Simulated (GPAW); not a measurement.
AgBr:

```
Ag Br
1.0
     0.00000    2.87015    2.87015
     2.87015    0.00000    2.87015
     2.87015    2.87015    0.00000
Ag Br
1 1
Direct
  0.00000 0.00000 0.00000
  0.50000 0.50000 0.50000
```

| Quantity | Value |
| --- | --- |
| Program | GPAW 26.7.0 |
| Task | relaxation of cell and atoms |
| Functional | revPBE |
| Potentials or basis | the program's PAW data sets (release 1.2.1) made for this functional |
| Cutoff | 600 eV |
| Basis | pw |
| k mesh | 8 × 8 × 8 |
| Occupations | fermi-dirac, width 0.05 eV |
| Spin | no spin polarisation |

At the start: pressure 4.5 GPa; volume 23.64 Å³/atom.

Q: Where does the relaxation end?

A: Over 4 steps the energy falls by 34.7 meV/atom and the volume is 26.33 Å³/atom (+11.4 %); space group Fm-3m (No. 225, to 0.05 Å).

Step by step:
```csv
step,energy change (eV),largest force (eV/Å),pressure (GPa),volume (Å³)
1,0.0000,0.0000,4.53,47.29
2,-0.0177,0.0000,3.79,47.97
3,-0.0681,0.0000,0.50,51.97
4,-0.0694,0.0000,0.07,52.67
```

Final structure:
```
Ag Br
1.0
     0.00000    2.97516    2.97516
     2.97516    0.00000    2.97516
     2.97516    2.97516    0.00000
Ag Br
1 1
Cartesian
  0.0000 0.0000 0.0000
  2.9752 2.9752 2.9752
```

Caveat: the real-space grid changes only in steps as the cell moves; the volume moved by +11 % from the deposited cell, more than functionals usually miss.

The revPBE cell relaxation behind this (2 atoms in its input) took 83 s of wall time on one thread of Arm Neoverse V1. The host was shared, so the time is rough.
